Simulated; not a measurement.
All numbers below come from an electronic-structure code, DFT PBEsol, scalar-relativistic, plane waves, PAW. Settings: cutoff 420 eV, Γ-centred meshes no coarser than 0.19 Å⁻¹ for metals and 0.3 Å⁻¹ for insulators (2π included), Gaussian smearing.

These are static lattice energies at zero pressure. Only the structures computed here compete, so a lower one can exist. For metals, differences of a few meV/atom aren't resolved. Spin–orbit coupling is left out. No run is spin-polarised.

16 distinct structures were compared, and 2 of them are shown here.

Task: Which of these relaxed structures of Hf is the lowest in energy?
A. Space group Fmmm (No. 69), orthorhombic, a = 3.145 Å, b = 5.263 Å, c = 10.621 Å. Hf is coordinated by 9 Hf at 2.87–3.14 Å and 2 Hf at 3.59 Å.
B. Space group P6_3/mmc (No. 194), hexagonal, a = 3.160 Å, c = 4.998 Å. Hf is coordinated by 12 Hf at 3.09–3.16 Å.

Result: B. The P6_3/mmc (No. 194) one; the other lies 250 meV/atom higher.

Cost: 26 of the runs behind this (PBEsol cell relaxation) took 4.7 s to 11 min of wall time each (median 99 s), on 1 to 4 threads of various Arm Neoverse and Intel Xeon processors (where recorded). Some hosts were shared, so the times are rough. The program was a development build.
